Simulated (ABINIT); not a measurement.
Write the native input for ABINIT 10.8.3 (patched build) that does the following.

| Quantity | Value |
| --- | --- |
| Task | single point |
| Functional | PBE |
| Potentials or basis | JTH PAW PBE v2.0 |
| Cutoff | 517 eV |
| k mesh | 9 × 9 × 9 |
| Occupations | fermi-dirac, width 0.05 eV |
| Spin | no spin polarisation |
| Fine-grid cutoff | 1034.03 eV |
| Exchange and correlation inside the PAW spheres | full angular mesh (pawxcdev 0, this build's default; the released program takes 1) |

Crystal: Y2C.

```
Y C
1.0
     1.81242    1.04640    5.98800
    -1.81242    1.04640    5.98800
     0.00000   -2.09280    5.98800
Y C
2 1
Direct
  0.75132 0.74347 0.73595
  0.25736 0.26316 0.24844
  0.98704 0.00103 0.00860
```

The cell isn't the ideal one: atoms moved at random, drawn with an rms of 0.05 Å.

The input as run:

run.abi

```
pp_dirpath "./"
pseudos "Y.GGA_PBE-JTH.xml, C.GGA_PBE-JTH.xml"

acell 6.3431807092 6.3431807092 6.3431807092 Angstrom
rprim
     0.2857265279     0.1649642878     0.9440058978
    -0.2857265279     0.1649642878     0.9440058978
     0.0000000000    -0.3299285756     0.9440058978
ntypat 2
znucl 39 6
natom 3
typat 1 1 2
xred
     0.7513210000     0.7434650000     0.7359470000
     0.2573580000     0.2631640000     0.2484360000
    -0.0129570000     0.0010330000     0.0086010000
chkprim 0
chksymtnons 0
tolsym 1.0e-6

ecut 19.0
pawecutdg 38.0

kptopt 1
ngkpt 9 9 9
nshiftk 1
shiftk 0.0 0.0 0.0

ixc 11

nband 17
occopt 3
tsmear 0.00183747

nstep 100
tolvrs 1.0e-9

iomode 3
prtwf 0
prtden 0
prteig 0
prtebands 0
```

Potentials or basis: JTH PAW PBE v2.0.

The run is started by

```console
$ abinit run.abi > log 2>&1
```

Results of the run:

| Property | Result |
| --- | --- |
| Pressure | -1.1 GPa |
| Largest force | 0.834 eV/Å |
| Band gap on the k mesh | none (metal or under the smearing width) |
| Valence electrons inside the program's atomic spheres | Y 8.07, 8.08; C 2.31 |

Run time: 15 min on 1 thread of Arm Neoverse V1, on a shared host, peak memory 0.56 GiB.
